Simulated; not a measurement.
Input, command and steps of a relaxation.

```yaml
crystal:
  lattice:
    - [2.7233944205, 2.7233944205, 0.0]
    - [-2.7233944205, 2.7233944205, 0.0]
    - [0.308116906, 0.308116906, 5.4467888409]
  atoms:
    - { symbol: Si, position: [-0.0105240035, 0.5, 0.7502141185] }
    - { symbol: Si, position: [0.5105240035, 0.0, 0.7497858815] }
    - { symbol: Si, position: [0.4894759965, 0.0, 0.2502141185] }
    - { symbol: Si, position: [0.0105240035, 0.5, 0.2497858815] }
    - { symbol: Ni, position: [0.0, 0.0, 0.0] }
    - { symbol: Ni, position: [0.5, 0.5, 0.5] }
basis:
  ecutwfc: 420
kpoints:
  mp_grid: { grid: [10, 10, 8] }
hamiltonian:
  xc: pbe
scf:
  occupations: { method: gaussian, width: 0.1 }
output:
  forces: true
  stress: true
  eigenvalues: true
relax:
  adjacent_minimum: "off"
  f_tol: 0.008
  max_steps: 40
```

```bash
dft run input.yaml --threads 1 --pin off --max-ram 2560MiB --backend cpu --events-out ev --progress --plain --runs-dir out
```

Method: DFT PBE, scalar-relativistic, plane waves, PAW.

Of 4 frames 3 are shown, positions in Å and forces in eV/Å; the SCF threshold varies from step to step. Spin polarisation was left out; whether the Ni atoms would carry moments isn't shown by this run.

```xyz
6
Lattice="2.7234 2.7234 0.0000 -2.7234 2.7234 0.0000 0.3081 0.3081 5.4468" Properties=species:S:1:pos:R:3:forces:R:3 pbc="T T T" step=1 free_energy_over_end_meV_per_atom=0.79
Si   -1.1592    1.5642    4.0863   -0.1071   -0.1071    0.0233
Si    1.6214    1.6214    4.0839    0.1071    0.1071   -0.0233
Si    1.4101    1.4101    1.3629   -0.1071   -0.1071    0.0233
Si   -1.2561    1.4673    1.3605    0.1071    0.1071   -0.0233
Ni    0.0000    0.0000    0.0000    0.0000    0.0000    0.0000
Ni    0.1541    2.8775    2.7234    0.0000    0.0000    0.0000
6
Lattice="2.7234 2.7234 0.0000 -2.7234 2.7234 0.0000 0.3081 0.3081 5.4468" Properties=species:S:1:pos:R:3:forces:R:3 pbc="T T T" step=2 free_energy_over_end_meV_per_atom=0.32
Si   -1.1632    1.5602    4.0870   -0.0670   -0.0670    0.0037
Si    1.6254    1.6254    4.0832    0.0670    0.0670   -0.0037
Si    1.4061    1.4061    1.3636   -0.0670   -0.0670    0.0037
Si   -1.2521    1.4713    1.3598    0.0670    0.0670   -0.0037
Ni    0.0000    0.0000    0.0000    0.0000    0.0000    0.0000
Ni    0.1541    2.8775    2.7234    0.0000    0.0000    0.0000
6
Lattice="2.7234 2.7234 0.0000 -2.7234 2.7234 0.0000 0.3081 0.3081 5.4468" Properties=species:S:1:pos:R:3:forces:R:3 pbc="T T T" step=4 free_energy_over_end_meV_per_atom=0.00
Si   -1.1703    1.5531    4.0855   -0.0006   -0.0006   -0.0048
Si    1.6324    1.6324    4.0846    0.0006    0.0006    0.0048
Si    1.3991    1.3991    1.3622   -0.0006   -0.0006   -0.0048
Si   -1.2450    1.4784    1.3612    0.0006    0.0006    0.0048
Ni    0.0000    0.0000    0.0000    0.0000    0.0000    0.0000
Ni    0.1541    2.8775    2.7234    0.0000    0.0000    0.0000
```

The run took 2.1 min on 1 thread of Arm Neoverse V1, with other jobs on the host, peak memory 0.7 GiB.